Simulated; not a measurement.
## TaRu under changes of volume

One of the cells (16.185 Å³/atom); the others are scaled copies at fixed shape and fractional positions:

```
Ta Ru
1.0
     3.18700    0.00000    0.00000
     0.00000    3.18700    0.00000
     0.00000    0.00000    3.18700
Ta Ru
1 1
Cartesian
  1.5935 1.5935 1.5935
  0.0000 0.0000 0.0000
```

| Quantity | Value |
| --- | --- |
| Program | unnamed code |
| Functional | PBE |
| Potentials or basis | built-in PAW |
| Cutoff | 420 eV (not typed: the program's choice for these potentials) |
| k mesh | 8 × 8 × 8 |
| Occupations | fermi-dirac, width 0.05 eV |
| Spin | no spin polarisation |

| volume (Å³/atom) | energy over the lowest point (meV/atom) | pressure (GPa) |
| --- | --- | --- |
| 15.214 | 32.14 | 14.2 |
| 15.538 | 10.06 | 7.9 |
| 15.861 | 0.00 | 2.3 |
| 16.185 | 0.72 | -2.7 |
| 16.509 | ? | ? |
| 16.833 | 30.14 | -11.3 |
| 17.156 | 56.94 | -15.0 |

Problem. What does the run at 16.509 Å³/atom give?

Solution. Energy over the lowest point 11.11 meV/atom; pressure -7.3 GPa.

Worked out: A Birch-Murnaghan fit of order 3 (a polynomial in V^(-2/3)) to the other rows has its minimum at 16.00 Å³/atom with B0 = V·E''(V) = 251 GPa and B' = 4.3. It gives 11.08 meV/atom at 16.509 Å³/atom, against the run's 11.11, and -dE/dV = -7.4 GPa, against -7.3.

Energies are extrapolated to zero smearing.

Cost: 7 timed runs behind this (PBE single point; inputs of 2 atoms) took 0.45 to 0.6 s of wall time each (median 0.52 s), on 2 threads of Intel Xeon 6975P-C (Granite Rapids). Launch command: `dft run input.yaml --threads 2 --pin off --max-ram 5120MiB --backend cpu --events-out ev --progress --plain --runs-dir out`. The hosts were shared, so the times are rough. The program was a development build.
